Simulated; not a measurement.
# CuWO4: one geometry, two states

Aim: solve CuWO4 (a database structure at a slightly changed volume) from each of its saved states, at one geometry and mesh, and see which is lowest and how they differ.

Method: DFT, PBE, plane waves, PAW.

## 1. The cell

Cell: a = 4.762 Å, b = 5.910 Å, c = 4.939 Å, α = 88.35°, β = 92.51°, γ = 97.20°. First neighbours, in Å of the first eight atoms: Cu1: 4 O at 1.96 to 2.03; Cu2: 4 O at 1.96 to 2.03; W3: 6 O at 1.79 to 2.23; W4: 6 O at 1.79 to 2.23; O5: 1 W at 1.87, 2 Cu at 2.00 to 2.03; O6: 1 W at 1.87, 2 Cu at 2.00 to 2.03; O7: 2 W at 1.84 to 2.23; O8: 2 W at 1.84 to 2.23.

As a file:

```
Cu W O
1.0
     4.76160    0.00000    0.00000
    -0.74118    5.86313    0.00000
    -0.21613    0.11576    4.93284
Cu W O
2 2 8
Direct
  0.50650 0.66080 0.25550
  0.49350 0.33920 0.74450
  0.97750 0.17290 0.24470
  0.02250 0.82710 0.75530
  0.26350 0.38020 0.40150
  0.73650 0.61980 0.59850
  0.21750 0.90900 0.44650
  0.78250 0.09100 0.55350
  0.75270 0.35670 0.07450
  0.24730 0.64330 0.92550
  0.78450 0.87780 0.07290
  0.21550 0.12220 0.92710
```

The states: A, Cu1 up, Cu2 down (collinear spin); B, no atom with a moment over 0.3 μB (no spin polarisation). Each run reads its own saved solution as saved_state.

## 2. Run from state A

The input, input.yaml:

```yaml
crystal:
  lattice:
    - [4.76160167, 0.0, 0.0]
    - [-0.74117531, 5.86312768, 0.0]
    - [-0.21613358, 0.11575588, 4.93284434]
  atoms:
    - { symbol: Cu, position: [0.5065, 0.6608, 0.2555], spin: 1.0 }
    - { symbol: Cu, position: [0.4935, 0.3392, 0.7445], spin: 1.0 }
    - { symbol: W, position: [0.9775, 0.1729, 0.2447], spin: 1.0 }
    - { symbol: W, position: [0.0225, 0.8271, 0.7553], spin: 1.0 }
    - { symbol: O, position: [0.2635, 0.3802, 0.4015] }
    - { symbol: O, position: [0.7365, 0.6198, 0.5985] }
    - { symbol: O, position: [0.2175, 0.909, 0.4465] }
    - { symbol: O, position: [0.7825, 0.091, 0.5535] }
    - { symbol: O, position: [0.7527, 0.3567, 0.0745] }
    - { symbol: O, position: [0.2473, 0.6433, 0.9255] }
    - { symbol: O, position: [0.7845, 0.8778, 0.0729] }
    - { symbol: O, position: [0.2155, 0.1222, 0.9271] }
  symmetry: { detect: false, time_reversal: true }
kpoints:
  mp_grid: { grid: [4, 3, 4], shift: [0.0, 0.5, 0.5] }
magnetization:
  spin_polarized: true
scf:
  occupations: { method: fermi_dirac, width: 0.0352 }
  lower_state_search: "off"
  max_iter: 200
hamiltonian:
  pseudopotentials: { kind: paw }
  xc: pbe
basis:
  ecutwfc: 420
  fft_grid_basis: typed
output:
  forces: true
  stress: true
  eigenvalues: true
  populations: true
  elf: true
  write_potential: true
  volumetric_format: npy
  dos:
    e_range: [-12, 8]
    de: 0.05
    projected: { site_lists: { Cu: [Cu], O: [O], W: [W] } }
checkpoint:
  read: saved_state
```

Log, shortened:

```text
Warning: checkpoint.read: basis.xc_grid differs: saved 1, current 2 (points along each axis for each point of the dense box; where the key is left out runs that use forces, runs that use the stress, dielectric runs by a finite field, finite-displacement phonons, runs of [...]
Warning: RAYON_NUM_THREADS=2 ignored (pool sized by the plan → 2); use --threads N
[...]
Pseudopotentials: kind: paw
Pseudopotential: Cu, paw, valence charge 19, recommended cutoff 420 eV (normal), Cu.paw
Pseudopotential: W, paw, valence charge 14, recommended cutoff 420 eV (normal), W.paw
Pseudopotential: O, paw, valence charge 6, recommended cutoff 420 eV (normal), O.paw
Functional definition: PBE
[...]
Crystal: 12 atoms, lattice volume = 137.715 Å³
Basis set: ecut = 420 eV, 2685 PW (Γ), exchange–correlation on 64×80×72 points (8 copies of the dense FFT grid, shifted against one another)
Bands: 71, of which v1, the nominal top of the filled ones, is band 57 counted from 1 (56 counted from 0)
Symmetry: 1 space group operations
k-points: 24 of 48 (time reversal used)
[...]
Starting moments: Σ|m| = 4 μB on 4 of 12 sites; this step starts from the density that it was given
[...]
SCF iter   1: F=—  HF=-38558.028299 eV  |F-HF|=—  |Δ(HF+E_count)|=         —  Δρ=1.10e-2 (↑1.10e-2 ↓6.67e-3)  dr2=1.26e-2  dr2_m=5.76e-2  M=-0.000 μB ∫|m|=1.697 μB  β_m=1.00  ethr=1.10e-5  ⟨swp⟩=2.6  Hψ=18793  notcnv=0
[...]
spin=Collinear: Resta preconditioning applied to the charge; magnetization (m = ρ↑ − ρ↓) channel mixes plain (no charge-response kernel on spin).
[...]
WARN: the starting moments were not kept: 1 of 4 ended reversed and 1 kept their direction, counting a site from 0.1 of the cell's largest site moment. The largest reversed, site 1 (counted from 0, in the order of the report's site_moments_mub), started with +1.0 μB and closes at -5.8e-1 [...]
SCF converged after 10 iterations
Magnetization: -0.0000 μB (57.0000 up, 57.0000 down)
Absolute magnetization: 1.6741 μB (∫|ρ↑−ρ↓|, with the PAW one-centre terms)
Spin contamination: 0.8661 ħ² per cell (⟨S²⟩ above its minimum at these occupations)
[...]
Free energy (F): -38558.653912 eV
[...]
E sigma→0 (E₀):  -38558.653794 eV
Entropy (-TS):   -0.000235 eV (-0.020 meV/atom)
Fermi energy:    9.454662 eV
[...]
--- Forces (eV/Å), atoms counted from 1 ---
  atom   1  Cu    -0.19012307    -0.18964221    -0.20172725
  atom   2  Cu     0.19011113     0.18964241     0.20173314
  atom   3  W     -0.03495569    -0.04429783     0.34749782
  atom   4  W      0.03495186     0.04429955    -0.34749476
  atom   5  O      0.05303801    -0.03391116     0.02784901
  atom   6  O     -0.05303478     0.03390952    -0.02784479
  atom   7  O     -0.23723656    -0.10265683     0.33839197
  atom   8  O      0.23724200     0.10265691    -0.33839898
[...]
--- Stress (GPa, compression-positive) ---
       -1.478730      -1.504428      -0.496513
       -1.504425      -0.942841       1.019809
       -0.496514       1.019810      -2.432057
  P = ⅓ Tr σ = -1.6179 GPa (-16.179 kbar)
--- Band table (eV; the first three rows and the last of 48) ---
[...]
--- Löwdin populations: 12 sites ---
  site symbol       q [e]    m [muB]
     0     Cu     17.8079     0.5334
     1     Cu     17.8079    -0.5334
     2      W     12.1765    -0.0085
     3      W     12.1765     0.0085
     4      O      6.7175    -0.0174
     5      O      6.7175     0.0174
     6      O      6.6529     0.0006
     7      O      6.6529    -0.0006
     8      O      6.6228    -0.0596
     9      O      6.6228     0.0596
    10      O      6.7505     0.0661
    11      O      6.7505    -0.0661
  spilling = 0.004769 (of n_electrons = 114.000000)
```

Wall time 38 s (2 threads of an Arm CPU, shared host); peak memory 0.62 GiB.

## 3. State A: levels and charges

States per cell by energy window, from dos.tsv and pdos.tsv (tetrahedra; eV from the Fermi level):

```csv
from,to,total,up,down,Cu d,O p,W d
-7.0,-6.0,6.03,3.02,3.02,0.33,3.85,1.39
-6.0,-5.0,8.53,4.27,4.27,0.85,5.50,1.74
-5.0,-4.0,8.53,4.27,4.27,1.00,5.85,1.27
-4.0,-3.0,9.32,4.66,4.66,1.57,6.60,0.77
-3.0,-2.0,11.80,5.90,5.90,3.03,7.96,0.51
-2.0,-1.0,13.25,6.62,6.62,7.26,5.34,0.41
-1.0,0.0,8.54,4.28,4.28,4.46,3.58,0.22
0.0,1.0,2.00,1.00,1.00,1.08,0.69,0.12
1.0,2.0,0.00,0.00,0.00,0.00,0.00,0.00
2.0,3.0,4.25,2.12,2.12,0.04,1.18,2.71
3.0,4.0,7.75,3.88,3.88,0.12,2.75,4.48
```

On the mesh the valence top lies at -0.22 eV and the conduction bottom at 0.19 eV on this scale.

Gathered by element (positive charge: electrons given up):

```csv
element,atoms,Löwdin charge (e),"sphere moment, size (μB)"
Cu,2,+1.19,0.58
W,2,+1.82,0.00
O,8,-0.75 to -0.62,0.00 to 0.05
```

Löwdin charges rest on a small set of atomic orbitals that misses 0.5 % of the electrons, so they need not add up to the cell's charge and can differ from Bader's even in sign.

The main site moments: Cu1 up, Cu2 down.

## 4. Run from state B

input.yaml, as its differences from that of step 2:

```diff
@@ -6,6 +6,6 @@
   atoms:
-    - { symbol: Cu, position: [0.5065, 0.6608, 0.2555], spin: 1.0 }
-    - { symbol: Cu, position: [0.4935, 0.3392, 0.7445], spin: 1.0 }
-    - { symbol: W, position: [0.9775, 0.1729, 0.2447], spin: 1.0 }
-    - { symbol: W, position: [0.0225, 0.8271, 0.7553], spin: 1.0 }
+    - { symbol: Cu, position: [0.5065, 0.6608, 0.2555] }
+    - { symbol: Cu, position: [0.4935, 0.3392, 0.7445] }
+    - { symbol: W, position: [0.9775, 0.1729, 0.2447] }
+    - { symbol: W, position: [0.0225, 0.8271, 0.7553] }
     - { symbol: O, position: [0.2635, 0.3802, 0.4015] }
@@ -18,3 +18,2 @@
     - { symbol: O, position: [0.2155, 0.1222, 0.9271] }
-  symmetry: { detect: false, time_reversal: true }
 kpoints:
@@ -22,3 +21,3 @@
 magnetization:
-  spin_polarized: true
+  spin_polarized: false
 scf:
```

Log, shortened:

```text
Warning: checkpoint.read: basis.xc_grid differs: saved 1, current 2 (points along each axis for each point of the dense box; where the key is left out runs that use forces, runs that use the stress, dielectric runs by a finite field, finite-displacement phonons, runs of [...]
Warning: RAYON_NUM_THREADS=2 ignored (pool sized by the plan → 2); use --threads N
[...]
[... 5 set-up lines as earlier in the session ...]
[...]
Crystal: 12 atoms, lattice volume = 137.715 Å³
Basis set: ecut = 420 eV, 2685 PW (Γ), exchange–correlation on 64×80×72 points (8 copies of the dense FFT grid, shifted against one another)
Bands: 69, of which v1, the nominal top of the filled ones, is band 57 counted from 1 (56 counted from 0)
Symmetry: 2 space group operations
[...]
Fermi energy:    9.472602 eV
[...]
--- Forces (eV/Å), atoms counted from 1 ---
  atom   1  Cu    -0.19450086    -0.08557136    -0.33415064
  atom   2  Cu     0.19450086     0.08557136     0.33415064
  atom   3  W     -0.00224454    -0.11940531     0.33692268
  atom   4  W      0.00224454     0.11940531    -0.33692268
  atom   5  O      0.11847075     0.00973299     0.04385613
  atom   6  O     -0.11847075    -0.00973299    -0.04385613
  atom   7  O     -0.19996345    -0.07083906     0.28127291
  atom   8  O      0.19996345     0.07083906    -0.28127291
[...]
--- Stress (GPa, compression-positive) ---
       -1.719765      -1.492370      -0.699587
       -1.492369      -0.832385       1.126020
       -0.699589       1.126020      -2.247381
  P = ⅓ Tr σ = -1.5998 GPa (-15.998 kbar)
--- Band table (eV; the first three rows and the last of 24) ---
[...]
--- Löwdin populations: 12 sites ---
  site symbol       q [e]
     0     Cu     17.8504
     1     Cu     17.8504
     2      W     12.1854
     3      W     12.1854
     4      O      6.7000
     5      O      6.7000
     6      O      6.6497
     7      O      6.6497
     8      O      6.6126
     9      O      6.6126
    10      O      6.7367
    11      O      6.7367
  spilling = 0.004654 (of n_electrons = 114.000000)
```

It took 9.8 s on 2 threads of an Arm CPU, shared host; peak memory 0.53 GiB.

## 5. State B: levels and charges

Counts of states in windows (eV from the Fermi level; tetrahedra), total and projected:

```csv
from,to,total,Cu d,O p,W d
-7.0,-6.0,6.16,0.26,3.98,1.45
-6.0,-5.0,8.64,0.73,5.68,1.77
-5.0,-4.0,8.52,0.91,5.96,1.25
-4.0,-3.0,9.12,1.34,6.71,0.72
-3.0,-2.0,11.60,2.34,8.49,0.47
-2.0,-1.0,12.04,7.10,4.41,0.36
-1.0,0.0,9.84,5.89,3.32,0.30
0.0,1.0,2.10,1.03,0.89,0.09
1.0,2.0,0.00,0.00,0.00,0.00
2.0,3.0,4.66,0.05,1.31,2.97
3.0,4.0,7.33,0.12,2.60,4.24
4.0,5.0,0.00,0.00,0.00,0.00
```

Gathered by element (positive charge: electrons given up):

```csv
element,atoms,Löwdin charge (e)
Cu,2,+1.15
W,2,+1.81
O,8,-0.74 to -0.61
```

The Löwdin projection spills 0.5 % of the electrons and depends on the orbitals chosen; where it disagrees with Bader's partition, neither is an observable.

## 6. The states side by side

```csv
state,free energy (meV/atom),largest site moment (μB),size of the net moment (μB/cell),gap (eV),pressure (GPa),largest force (eV/Å),SCF cycles
A,0.0,0.58,0.00,0.41,-1.6,0.51,10
B,18.0,–,–,metal,-1.6,0.49,8
```

What this shows: State A lies lowest, 18.0 meV per atom under state B. They differ in kind: A is gapped, B is a metal. Spin-orbit coupling, left out here, can change that for 5d elements. Not all runs allow spin: where it is off, the gap in energy is mostly the cost of forbidding moments, not two ends of one search.

Keep in mind: the k mesh is coarse if the cell is a metal.
